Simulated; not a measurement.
## NbRu

Method: r²SCAN, scalar-relativistic; no spin polarisation; PAW, 500 eV, 10×10×10 k-mesh, Gaussian smearing of 0.05 eV; PAW files: the program's generated set soft_2.

```
CELL_PARAMETERS angstrom
3.15930 0.00000 0.00000
0.00000 3.15930 0.00000
0.00000 0.00000 3.15930
ATOMIC_POSITIONS crystal
Nb 0.00000 0.00000 0.00000
Ru 0.50000 0.50000 0.50000
```

The chain of runs began from a cell as deposited in COD, expanded in volume.

Path: Γ–X–M–Γ–R–X | R–M, with Γ = (0.000, 0.000, 0.000), X = (0.000, 0.500, 0.000), M = (0.500, 0.500, 0.000), R = (0.500, 0.500, 0.500) in reciprocal vectors of the calculation's cell.

Problem. Is it a metal or an insulator, and if it has a gap, where are the band edges on this path?

Solution. A metal: bands cross the Fermi level.

Bands as a text map, energy in eV from the Fermi level (dashes), each leg drawn with the same width:
```
  5.57 |    *                           *            
  5.14 |                *                            
  4.71 |     *                           *        *  
  4.29 |      ******                    * **         
  3.86 |            ******                         **
  3.43 |***        ** **  *****  * ****     *********
  3.00 |   *                *          **     *      
  2.57 |  * *     **    *      *  *   *  *     *     
  2.14 |     *  **            *           *     *    
  1.71 |   *  **  ***      *    **         *     **  
  1.29 |  ********   *****      *      *  **       **
  0.86 |**  *    *  * *** ********                 **
  0.43 |  *  *       *   ***   *  *    ****       *  
  0.00 |---*--*-*-*****-***--------*****-**-*********
 -0.43 |       **** * **                   *    *****
 -0.86 |    *        * *                 *           
 -1.29 |         * *    *                       *    
 -1.71 |     ****   *                     **         
 -2.14 |   ** * * *       **  **      *****    *     
 -2.57 |********** *    *******           **  *      
 -3.00 |        ***        *   ** ********* **       
 -3.43 |          *     ***     ***  **  *           
 -3.86 |       *** **   **       **************      
 -4.29 |      ***    ***        ** * **    *  *******
 -4.71 |     * ***        *       *   ******         
 -5.14 |    * *   *      **    *                *    
 -5.57 |   * *     **   *  *    *                *   
 -6.00 |***         ******  ***                   ***
        Γ      X      M      Γ      R      XR       M
```

The calculation's cell holds 29 valence electrons, an odd number. Without magnetic order each band takes two, so one stays part-filled and the crystal must be a metal. (Only strong correlation, outside this picture, could make a Mott insulator of it.)

It ran for 4.1 s on 4 threads of Intel(R) Xeon(R) 6975P-C (Granite Rapids), on a shared host, peak memory 0.47 GiB.
